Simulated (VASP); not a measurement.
**HCl in VASP 6.6.1, single-point calculation**

INCAR

```
LWAVE = .FALSE.
EDIFF = 1E-7
NELM = 120
LREAL = .FALSE.
PREC = Medium
SIGMA = 0.02
ISMEAR = -1
GGA = PE
LCHARG = .FALSE.
ISIF = 2
NBANDS = 11
IBRION = -1
NSW = 0
LASPH = .TRUE.
ENCUT = 520
```

KPOINTS

```
KPOINTS created by Atomic Simulation Environment
0
Gamma
10 10 10
0 0 0
```

POSCAR

```
H  Cl
 1.0000000000000000
     0.0000000000000000    3.4081898358118434    3.4083410983288918
     1.5304107752968577    0.0000000000000000    3.4083410983288918
     1.5304107752968577    3.4081898358118434    0.0000000000000000
 H   Cl
   1   1
Cartesian
 -0.0000000000000000  0.0000000000000000  0.0000000000000000
  1.5304107752968577  3.4081898358118434  3.4083410983288918
```

The recommended PBE PAW datasets give the neutral cell 8 valence electrons.

Command

```
mpirun -np 1 vasp_std
```

OSZICAR

```
N       E                     dE             d eps       ncg     rms          rms(c)
DAV:   1     0.298527477311E+02    0.29853E+02   -0.32463E+03  3786   0.572E+02
DAV:   2    -0.385656826315E+01   -0.33709E+02   -0.32552E+02  4633   0.114E+02
DAV:   3    -0.559306883553E+01   -0.17365E+01   -0.17342E+01  4722   0.274E+01
DAV:   4    -0.560511735308E+01   -0.12049E-01   -0.12047E-01  4686   0.265E+00
DAV:   5    -0.560525450010E+01   -0.13715E-03   -0.13715E-03  4850   0.264E-01    0.477E+00
DAV:   6    -0.555827587841E+01    0.46979E-01   -0.11948E-01  4387   0.156E+00    0.313E+00
DAV:   7    -0.556051836469E+01   -0.22425E-02   -0.63124E-02  4529   0.128E+00    0.924E-01
DAV:   8    -0.556147349990E+01   -0.95514E-03   -0.59561E-03  4456   0.421E-01    0.843E-02
DAV:   9    -0.556151940058E+01   -0.45901E-04   -0.11272E-04  4695   0.747E-02    0.306E-02
DAV:  10    -0.556155403181E+01   -0.34631E-04   -0.32756E-05  4350   0.407E-02    0.904E-03
DAV:  11    -0.556155389426E+01    0.13755E-06   -0.72607E-07  5522   0.595E-03    0.545E-03
DAV:  12    -0.556155412871E+01   -0.23444E-06   -0.21420E-07  4296   0.291E-03    0.714E-04
DAV:  13    -0.556155407279E+01    0.55921E-07   -0.82010E-09  2466   0.600E-04
   1 F= -.55615541E+01 E0= -.55615541E+01  d E =-.340799E-11
```

From OUTCAR

```
k-points           NKPTS =    171   k-points in BZ     NKDIM =    171   number of bands    NBANDS=     11

   NELECT =       8.0000    total number of electrons

   dimension x,y,z NGX =    28 NGY =   24 NGZ =   24
   dimension x,y,z NGXF=    32 NGYF=   24 NGZF=   24

  energy-cutoff  :      520.00
  volume of cell :       35.56
      direct lattice vectors                 reciprocal lattice vectors
     0.000000000  3.408189836  3.408341098    -0.326709670  0.146705443  0.146698932
     1.530410775  0.000000000  3.408341098     0.326709670 -0.146705443  0.146698932
     1.530410775  3.408189836  0.000000000     0.326709670  0.146705443 -0.146698932

 k-points in reciprocal lattice and weights: KPOINTS created by Atomic Simulation Env
   0.00000000  0.00000000  0.00000000       0.001
   0.10000000  0.00000000 -0.00000000       0.008
   0.20000000  0.00000000 -0.00000000       0.008
   0.30000000  0.00000000 -0.00000000       0.008
   0.40000000  0.00000000  0.00000000       0.008
   0.50000000  0.00000000  0.00000000       0.004
   0.10000000  0.10000000  0.00000000       0.002
   0.20000000  0.10000000  0.00000000       0.008
   ...

 E-fermi :  -1.4914

 k-point     1 :       0.0000    0.0000    0.0000
  band No.  band energies     occupation
      1     -16.6377      2.00000
      2      -2.3610      2.00000
      3      -2.2145      2.00000
      4      -2.2143      2.00000
      5       1.1304      0.00000
      6       5.2324      0.00000
      7       9.1506      0.00000
      8      14.5193      0.00000
      9      14.5196      0.00000
     10      15.5460      0.00000
     11      16.1214      0.00000

 k-point     2 :       0.1000    0.0000   -0.0000
  band No.  band energies     occupation
      1     -16.5100      2.00000
      2      -3.6777      2.00000
      3      -2.2398      2.00000
      4      -2.2169      2.00000
      5       2.6664      0.00000
      6       5.5489      0.00000
      7       9.3551      0.00000
      8      12.8672      0.00000
      9      12.9622      0.00000
     10      15.1842      0.00000
     11      17.8555      0.00000

 k-point     3 :       0.2000    0.0000   -0.0000
  band No.  band energies     occupation
      1     -16.1423      2.00000
      2      -5.7036      2.00000
      3      -2.2859      2.00000
      4      -2.2177      2.00000
      5       5.2762      0.00000
      6       6.4317      0.00000
      7       9.5587      0.00000
      8      11.0870      0.00000
      9      11.7123      0.00000
     10      14.4865      0.00000
     11      17.6585      0.00000

 k-point     4 :       0.3000    0.0000   -0.0000
  band No.  band energies     occupation
      1     -15.5931      2.00000
      2      -7.5333      2.00000
      3      -2.3057      2.00000
      4      -2.2064      2.00000
      5       6.7797      0.00000
      6       8.5759      0.00000
      7       8.7800      0.00000
      8      10.3287      0.00000
      9      12.3851      0.00000
     10      13.7634      0.00000
     11      16.3549      0.00000

 k-point     5 :       0.4000    0.0000    0.0000
  band No.  band energies     occupation
      1     -15.0167      2.00000
      2      -8.8964      2.00000
      3      -2.2934      2.00000
      4      -2.1872      2.00000
      5       6.7367      0.00000
      6       7.9745      0.00000
      7      11.0565      0.00000
      8      11.4667      0.00000
      9      13.2489      0.00000
     10      14.0210      0.00000
     11      15.5576      0.00000

 ...

  Total        0.3097057      0.3308455      0.3306759     -0.0000000      0.0000000      0.0000000
  in kB       13.9558084     14.9083979     14.9007544     -0.0000000      0.0000000      0.0000000
  external PRESSURE =      14.5883203 kB  Pullay stress =       0.0000000 kB

 POSITION                                       TOTAL-FORCE (eV/Angst)
 -----------------------------------------------------------------------------------
      0.00000      0.00000      0.00000        -0.000000      0.000000     -0.000000
      1.53041      3.40819      3.40834         0.000000      0.000000      0.000000
 -----------------------------------------------------------------------------------
    total drift:                                0.000000      0.000000      0.000000

  FREE ENERGIE OF THE ION-ELECTRON SYSTEM (eV)
  ---------------------------------------------------
  free  energy   TOTEN  =        -5.5615540728 eV

  energy  without entropy=       -5.5615540728  energy(sigma->0) =       -5.56155407
```

It converged. Results: gap between bands v and c on the k mesh 2.58 eV; least direct gap on the k mesh 2.93 eV; pressure 1.5 GPa. Band v is the last that the valence electrons fill when counted band by band, and c is the next.

On sound settings PBE gives a gap of 2.58 eV on its mesh and a pressure of 1.5 GPa for the intended cell.

The run took about 39 s on one core of a shared host (Intel Xeon Platinum 8488C) and held 0.16 GiB at most.
